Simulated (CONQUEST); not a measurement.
YSi2:

```xyz
6
Lattice="3.8500 0.0000 0.0000 0.0000 4.1400 0.0000 0.0000 0.0000 6.6684" Properties=species:S:1:pos:R:3 pbc="T T T"
Y     0.0000    0.0000    0.0000
Y     1.9250    0.0000    3.3342
Si    0.0000    2.0700    2.2228
Si    1.9250    2.0700    5.5570
Si    0.0000    2.0700    4.4456
Si    1.9250    2.0700    1.1114
```

| Item | Value |
| --- | --- |
| Program | CONQUEST 1.3 |
| Task | single point |
| Functional | PBE |
| Potentials or basis | PseudoDojo NC PBE, DZP, grid cutoff 120 Ha |
| k mesh | 7 × 7 × 4 |
| Occupations | fermi-dirac, width 0.05 eV |
| Spin | no spin polarisation |

On this cell: pressure 11.4 GPa; largest force 0.083 eV/Å; band gap on the k mesh none (metal or under the smearing width).

The same run follows on a disturbed copy (atoms moved at random, drawn with an rms of 0.05 Å):

```
Y Si
1.0
     3.85000    0.00000    0.00000
     0.00000    4.14000    0.00000
     0.00000    0.00000    6.66840
Y Si
2 4
Direct
  0.00137 0.00705 0.99946
  0.50137 0.00705 0.49946
  0.49406 0.49821 0.83398
  0.99406 0.49821 0.33398
  0.48951 0.49908 0.16895
  0.98951 0.49908 0.66895
```

Task: What changes?

Result: The energy (extrapolated to zero smearing) moves by +4.6 meV/atom; pressure 11.4 GPa; largest force 0.493 eV/Å; band gap on the k mesh none (metal or under the smearing width).

Forces on the atoms (eV/Å):
```
Y   -0.148 -0.340  0.051
Y   -0.148 -0.340  0.051
Si  -0.203  0.167  0.236
Si  -0.203  0.167  0.236
Si   0.368  0.170 -0.281
Si   0.368  0.170 -0.281
```

Stress tensor (GPa, compression positive):
```
16.02  0.11 -0.95
 0.11  1.07  0.00
-0.95  0.00 17.20
```

The forces don't sum to zero, so they hold noise of the program's grid.

Caveats: the box holds several primitive cells, so bands are folded and the points are those of the box's own zone; the basis of atomic orbitals isn't converged, which shifts pressures, moduli and gaps.

Cost: two timed runs behind this (PBE single point) needed 1.8 min of wall time each, on one thread of Intel Xeon Platinum 8488C (Sapphire Rapids). Launch command: `Conquest`. The hosts were shared with other jobs.
